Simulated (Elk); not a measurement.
# RbCl (Fm-3m): what TB-mBJ changes

```
Rb Cl
1.0
     0.00000    3.27400    3.27400
     3.27400    0.00000    3.27400
     3.27400    3.27400    0.00000
Rb Cl
1 1
Direct
  0.00000 0.00000 0.00000
  0.50000 0.50000 0.50000
```

The conventional cell has a = 6.548 Å, b = 6.548 Å, c = 6.548 Å, α = 90.00°, β = 90.00°, γ = 90.00°. Around Rb (atom 1) lie 6 Cl at 3.27 Å. Around Cl (atom 2) lie 6 Rb at 3.27 Å.

Unless marked otherwise, the numbers come from PBEsol, all-electron APW+lo in Elk 11.2.3 with local patches, scalar-relativistic. k mesh 6×6×6, Fermi-Dirac smearing of 0.027 eV, RKmax 7.5. Cell and positions are as listed in the database, not relaxed.

Problem. The PBEsol gap on a 12×12×12 mesh is 4.915 eV. What does the TB-mBJ potential give (12×12×12 mesh)?

Solution. 8.036 eV with c = 1.395; the least direct gap is 8.036 eV.

Problem. How do the optical peaks compare (independent particles; heights depend on the line widths given, and the highest peak can be another feature in each run)?

Solution. PBEsol:

```
Window top                            : 25 eV
Line width                            : 0.1905 eV
Further gaussian width                : 0.3 eV
Highest eps2 peak energy x            : 10.03 eV
Highest eps2 peak height x            : 3.274
Refractive index at 1 eV, x-polarised : 1.629
Refractive index at 2 eV, x-polarised : 1.647
```

TB-mBJ:

```json
{"Window top": "25 eV", "Line width": "0.1361 eV", "Further gaussian width": "0.3 eV", "Highest eps2 peak energy x": "10.91 eV", "Highest eps2 peak height x": "2.929", "Refractive index at 1 eV, x-polarised": "1.473", "Refractive index at 2 eV, x-polarised": "1.48"}
```

Problem. How do the band masses compare? Directions are Cartesian, branches that no parabola fits are left out, and branches are counted from each run's own edge, so equal numbers needn't be the same band.

Solution. PBEsol:

- Band gap: 4.915 eV

```csv
side,k a (r.l.u.),k b (r.l.u.),k c (r.l.u.),direction,number,level from edge (eV),band mass (mₑ)
valence,0,0,0,100,3,0,-0.636
valence,0,0,0,100,2,0,-7.84
valence,0,0,0,100,1,0,-7.8
conduction,0,0,0,100,1,0,0.417
valence,0,0,0,110,3,0,-0.819
valence,0,0,0,110,2,0,-2.08
valence,0,0,0,110,1,0,-7.84
conduction,0,0,0,110,1,0,0.417
valence,0,0,0,111,3,0,-0.906
valence,0,0,0,111,2,0,-2.76
valence,0,0,0,111,1,0,-2.76
conduction,0,0,0,111,1,0,0.417
```

TB-mBJ:

```
Band gap : 8.036 eV
```

| side | k a (r.l.u.) | k b (r.l.u.) | k c (r.l.u.) | direction | number | level from edge (eV) | band mass (mₑ) |
| --- | --- | --- | --- | --- | --- | --- | --- |
| valence | 0 | 0 | 0 | 100 | 3 | 0 | -1.08 |
| valence | 0 | 0 | 0 | 100 | 2 | 0 | -13.6 |
| valence | 0 | 0 | 0 | 100 | 1 | 0 | -13.6 |
| conduction | 0 | 0 | 0 | 100 | 1 | 0 | 0.517 |
| valence | 0 | 0 | 0 | 110 | 3 | 0 | -1.52 |
| valence | 0 | 0 | 0 | 110 | 2 | 0 | -2.93 |
| valence | 0 | 0 | 0 | 110 | 1 | 0 | -13.7 |
| conduction | 0 | 0 | 0 | 110 | 1 | 0 | 0.517 |
| valence | 0 | 0 | 0 | 111 | 3 | 0 | -1.76 |
| valence | 0 | 0 | 0 | 111 | 2 | 0 | -3.98 |
| valence | 0 | 0 | 0 | 111 | 1 | 0 | -3.98 |
| conduction | 0 | 0 | 0 | 111 | 1 | 0 | 0.517 |

Problem. On TB-mBJ bands, with local fields and a 8×8×8 mesh, what does TDDFT give with the random-phase approximation with local fields?

Solution. 

| Quantity | Value |
| --- | --- |
| Window top | 25 eV |
| Line width | 0.1361 eV |
| Further gaussian width | 0.3 eV |
| Highest loss peak energy x | 22.61 eV |
| Highest loss peak height x | 0.863 |
| Highest eps2 peak energy x | 18.32 eV |
| Highest eps2 peak height x | 1.786 |
| Refractive index at 1 eV, x-polarised | 1.347 |
| Refractive index at 2 eV, x-polarised | 1.352 |

Problem. How do the TB-mBJ gap and conduction levels move with ln V (eV, read on the k mesh of the ground-state run, against the valence maximum; volume scaled by ±3 % with shape and fractional positions held)?

Solution. 

```json
{"Gap slope": "-2.377 eV", "TB-mBJ c slope": "0.03278"}
```

```tsv
name	level slope (eV)
Gamma	-2.38
L	-2.32
X	1.7
```

Problem. And with spin-orbit coupling (8×8×8 mesh, c = 1.395)?

Solution. The gap on the mesh becomes 7.993 eV (second variation, which gives heavy p splittings somewhat low).

Keep in mind: no spin-orbit coupling on heavy atoms; the listed cell is idealised, measured hot or off later refinements; TB-mBJ has no energy functional, levels alone carry meaning; semilocal gaps are low, and what follows the gap (onsets, screening, light masses) shifts with it; this read-out of Elk was held against a second program or published values on a few crystals only; spectra summed at the mesh points alone; TB-mBJ tends to narrow bands, so its masses often come out heavy; local fields cut at few waves; the program warns of few empty states or of its linearisation energies.

Run times: 11 timed runs behind this (inputs of 2 atoms) needed 4.2 s to 6.5 min of wall time each (median 14 s), on one thread of Arm Neoverse V1. Launch command: `OMP_NUM_THREADS=1 elk`. The hosts were shared with other jobs.
